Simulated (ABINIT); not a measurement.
Runs of ABINIT 10.8.3 (patched build) on TiP. It takes space group P6_3/mmc (No. 194, hexagonal). Conventional cell: a = 4.234 Å, b = 4.234 Å, c = 4.871 Å, α = 90.00°, β = 90.00°, γ = 120.00°. Around Ti (site symmetry -6m2) lie 5 P at 2.44 Å. P (site symmetry -6m2) is surrounded by 5 Ti at 2.44 Å. The cell comes from a database or a generator and needn't be the stable form of this composition.

```tsv
task	level	potentials or basis	cell	k mesh	cutoff (eV)	bands in the sums	broadening (eV)	scissor shift (eV)	tensor components	cell freedom (optcell)	gap on the mesh (eV)	pressure (GPa)	relaxed volume (Å³/atom)
single point	PBEsol	PseudoDojo NC SR PBEsol v0.4 stringent	as given	5 × 5 × 4	1143	-	-	-	-	-	none	-3.5	-
single point	AM05	PseudoDojo NC SR PBEsol v0.4.1 standard	as given	5 × 5 × 4	1143	-	-	-	-	-	none	-3.6	-
optical spectrum	PBEsol	PseudoDojo NC SR PBEsol v0.4.1 standard	as given	8 × 8 × 8, shifted	1034	23	0.1	0	[11, 33]	-	-	(a)	-
relaxation of cell and atoms	PBEsol	PseudoDojo NC SR PBEsol v0.4.1 standard	relaxed	5 × 5 × 4	1143	-	-	-	-	2	none	0.0	18.28
single point	PBEsol	PseudoDojo NC SR PBEsol v0.4.1 standard	as given	5 × 5 × 4	1034	-	-	-	-	-	none	-3.6	-
relaxation of cell and atoms	LDA	PseudoDojo NC SR LDA v0.4.1 standard	relaxed	5 × 5 × 4	1143	-	-	-	-	2	none	0.0	17.81
```

Alike in all rows: no spin polarisation; smearing fermi-dirac 0.05 eV.

Q: Estimate the missing entries.

A: (a) -3.7.

Caveats: the potentials were made for another functional, which shifts forces and pressure (some runs); the intraband (Drude) term is left out (some runs); spectra need much finer meshes, so this one isn't converged (some runs).

A k mesh can miss the band edges.

A gap of «none» marks a metal or a gap under the smearing width.

Not every run made on this cell is shown here.

Time and hardware: 6 timed runs behind this (inputs of 4 atoms) took 2.6 to 12 min of wall time each (median 3.3 min), on 1 to 4 threads or MPI ranks of various AMD EPYC and Arm Neoverse processors. For example: PBEsol single point (2 runs), 2.6 to 3 min each on one thread; AM05 single point, 3.2 min on one thread; LDA cell relaxation, 3.3 min on 4 MPI ranks; PBEsol cell relaxation, 6.4 min on 4 MPI ranks. This isn't a like-for-like benchmark. The hosts were shared, so the times are rough.
